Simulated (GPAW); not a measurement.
The system is TePb.

```
Pb Te
1.0
     4.00229    0.00000    0.00000
     0.00000    4.00229    0.00000
     0.00000    0.00000    4.00229
Pb Te
1 1
Cartesian
  0.0000 0.0000 0.0000
  2.0011 2.0011 2.0011
```

Measurements of this composition are mostly on another form, of space group No. 225.

- Program: GPAW 26.7.0
- Task: relaxation of cell and atoms
- Functional: PBEsol
- Potentials or basis: PAW data sets generated in the run's folder for this functional
- Cutoff: 600 eV
- Basis: pw
- k mesh: 7 × 7 × 7
- Occupations: fermi-dirac, width 0.05 eV
- Spin: no spin polarisation

At the start: pressure -2.9 GPa; volume 32.05 Å³/atom.

**Question.** How do energy, volume and symmetry change on relaxing?

**Answer.** Over 5 steps the energy falls by 21.7 meV/atom and the volume is 29.77 Å³/atom (-7.1 %); space group Pm-3m (No. 221, to 0.05 Å).

Step by step:
```csv
step,energy change (eV),largest force (eV/Å),pressure (GPa),volume (Å³)
1,0.0000,0.0000,-2.94,64.11
2,-0.0096,0.0000,-2.64,63.55
3,-0.0246,0.0000,-2.03,62.50
4,-0.0381,0.0000,-1.14,61.10
5,-0.0434,0.0000,-0.02,59.54
```

Final structure:
```
Pb Te
1.0
     3.90486    0.00000    0.00000
     0.00000    3.90486    0.00000
     0.00000    0.00000    3.90486
Pb Te
1 1
Direct
  0.00000 0.00000 0.00000
  0.50000 0.50000 0.50000
```

Caveat: the real-space grid changes only in steps as the cell moves.

Run time: the PBEsol cell relaxation behind this (2 atoms in its input) took 1.9 min of wall time on one thread of Arm Neoverse N1. The host was shared, so the time is rough.
